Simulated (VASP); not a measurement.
**MgCo3C under changes of volume**

One of the cells (10.865 Å³/atom); the others are scaled copies at fixed shape and fractional positions:

```
Co Mg C
1.0
     3.78731    0.00000    0.00000
     0.00000    3.78731    0.00000
     0.00000    0.00000    3.78731
Co Mg C
3 1 1
Direct
  0.50000 0.50000 0.00000
  0.50000 0.00000 0.50000
  0.00000 0.50000 0.50000
  0.00000 0.00000 0.00000
  0.50000 0.50000 0.50000
```

The cell comes from a database or a generator and needn't be the stable form of this composition.

| Item | Value |
| --- | --- |
| Program | VASP 6.6.1 |
| Functional | PBE |
| Potentials or basis | VASP PAW PBE potentials, release 64 (Co, Mg, C) |
| Cutoff | 520 eV |
| k mesh | 7 × 7 × 7 |
| Occupations | fermi-dirac, width 0.05 eV |
| Spin | collinear spin, ferromagnetic start |
| Starting moments | [2.0, 2.0, 2.0, 0.0, 0.0] μB |

```csv
volume (Å³/atom),energy over the lowest point (meV/atom),pressure (GPa),moment (μB per cell)
10.013,32.32,15.9,1.03
10.226,14.78,10.6,1.05
10.439,?,?,?
10.865,0.00,-2.4,1.08
11.078,5.61,-5.9,1.10
11.291,15.60,-9.0,1.11
```

What does the run at 10.439 Å³/atom give?

Energy over the lowest point 4.00 meV/atom; pressure 5.8 GPa; moment 1.06 μB per cell.

Worked out: A Birch-Murnaghan fit of order 3 (a polynomial in V^(-2/3)) to the other rows has its minimum at 10.73 Å³/atom with B0 = V·E''(V) = 198 GPa and B' = 4.4. It gives 4.00 meV/atom at 10.439 Å³/atom, against the run's 4.00, and -dE/dV = 5.7 GPa, against 5.8. A straight line through the other rows of the moment, of slope 0.0606 μB per Å³/atom, gives 1.06 μB, against the run's 1.06.

Energies are extrapolated to zero smearing.

Cost: 6 timed runs behind this (PBE equation of state; inputs of 5 atoms) took 49 to 79 s of wall time each (median 69 s), on one MPI rank of Intel Xeon Platinum 8488C (Sapphire Rapids). Launch command: `mpirun -np 1 vasp_std > vasp.out`. The hosts were shared with other jobs, which can slow a run.
